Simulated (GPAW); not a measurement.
Write an ASE script for GPAW 26.7.0 that does the following.

```
Task                : band structure
Functional          : PBEsol
Potentials or basis : PAW data sets generated in the run's folder for this functional
Cutoff              : 600 eV
Basis               : pw
k mesh              : 6 × 6 × 4
Occupations         : fermi-dirac, width 0.05 eV
Spin                : no spin polarisation
Maxiter             : 150
Band path           : GMKGALHA,LM,KH
Band points         : 100
```

The system is Al3Pd2.

```xyz
5
Lattice="4.2122 0.0000 0.0000 -2.1061 3.6478 0.0000 0.0000 0.0000 5.1724" Properties=species:S:1:pos:R:3 pbc="T T T"
Pd    2.1061    1.2159    4.3610
Pd    0.0000    2.4319    0.8114
Al    2.1061    1.2159    1.8366
Al    0.0000    2.4319    3.3358
Al    0.0000    0.0000    0.0000
```

The cell comes from a database or a generator and needn't be the stable form of this composition.

These files were run (other wordings do the same):

run.py

```python
from ase import Atoms
from ase.dft.bandgap import bandgap
from ase.io import write
from ase.units import GPa
from gpaw import GPAW, PW, setup_paths

setup_paths.insert(0, '.')

atoms = Atoms(['Pd', 'Pd', 'Al', 'Al', 'Al'],
              cell=[[4.2121535368, 0.0, 0.0],
                    [-2.1060767684, 3.6478319675, 0.0],
                    [0.0, 0.0, 5.17238445]],
              scaled_positions=[[0.6666666667, 0.3333333333, 0.8431275],
                                [0.3333333333, 0.6666666667, 0.1568725],
                                [0.6666666667, 0.3333333333, 0.35507108],
                                [0.3333333333, 0.6666666667, 0.64492892],
                                [0.0, 0.0, 0.0]],
              pbc=True)

calc = GPAW(mode=PW(600),
            xc='PBEsol',
            kpts={'size': (6, 6, 4), 'gamma': True},
            occupations={'name': 'fermi-dirac', 'width': 0.05},
            nbands=38,
            convergence={'density': 1e-05, 'energy': 1e-05},
            maxiter=150,
            txt='gpaw.txt')
atoms.calc = calc
energy = atoms.get_potential_energy()
forces = atoms.get_forces()
stress = atoms.get_stress()
calc.write('gs.gpw')
write('result.traj', atoms)
print(f'Energy: {energy:.6f} eV')
print('Forces (eV/A):')
print(forces.round(4))
print('Stress (GPa):', (stress / GPa).round(3))
print('Fermi level:', round(calc.get_fermi_level(), 4), 'eV')
print(f'Gap: {bandgap(calc)[0]:.4f} eV, direct: {bandgap(calc, direct=True)[0]:.4f} eV')

path = atoms.cell.bandpath('GMKGALHA,LM,KH', npoints=100, eps=1e-4)
bs_calc = calc.fixed_density(kpts=path, symmetry='off', nbands=56,
                             convergence={'bands': 'CBM+6.0', 'eigenstates': 1e-6}, txt='bands.txt')
bs = bs_calc.band_structure()
bs.write('bs.json')
print(f'Gap on the path: {bandgap(bs_calc)[0]:.4f} eV')
```

Potentials or basis: PAW data sets generated in the run's folder for this functional, pw.

Run with:

```console
$ gpaw-setup -f PBEsol Al Pd
$ OMP_NUM_THREADS=1 python run.py
```

It gave:

```yaml
Pressure: -0.5 GPa
Largest_force: 0.037 eV/Å
Band_gap_along_the_path: none (metal or under the smearing width)
```

It took 4.5 min on 1 thread of Arm Neoverse V1, on a shared host, peak memory 0.55 GiB.
